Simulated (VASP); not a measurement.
Runs of VASP 6.6.1 on TaP. All rows change the cell; the cell of one of them follows. Symmetry: P-6m2, No. 187, hexagonal system. Conventional cell: a = 3.282 Å, b = 3.282 Å, c = 3.416 Å, α = 90.00°, β = 90.00°, γ = 120.00°. Around Ta (site symmetry -6m2) lie 6 P at 2.55 Å. Around P (site symmetry -6m2) lie 6 Ta at 2.55 Å. Measurements of this composition are mostly on another form, of space group No. 109.

```tsv
cell	gap on the mesh (eV)	pressure (GPa)
strain along c alone, the other axes held, atoms relaxed: +3.0 %	none	-6.9
strain along c alone, the other axes held, atoms relaxed: +1.0 %	none	-2.3
strain along c alone, the other axes held, atoms relaxed: -1.0 %	none	(a)
strain along c alone, the other axes held, atoms relaxed: -2.0 %	none	5.9
```

Alike in all rows: task single point; level PBEsol; potentials or basis VASP PAW PBE potentials, release 64 (Ta_pv, P); no spin polarisation; k mesh 15 × 15 × 12; cutoff (eV) 520; smearing gaussian 0.1 eV.

Fill in the values left out.

(a) 3.0.

Caveats: the PAW data sets were made with another functional, which shifts forces and pressure a little.

A k mesh can miss the band edges, and the runs leave out spin-orbit coupling on Ta.

A gap of «none» marks a metal or a gap under the smearing width.

Run times: 4 timed runs behind this (PBEsol single point; inputs of 2 atoms) took 23 to 30 s of wall time each, on one MPI rank of Intel Xeon Platinum 8488C (Sapphire Rapids). Launch command: `mpirun -np 1 vasp_std > vasp.out`. The hosts were shared, so the times are rough.
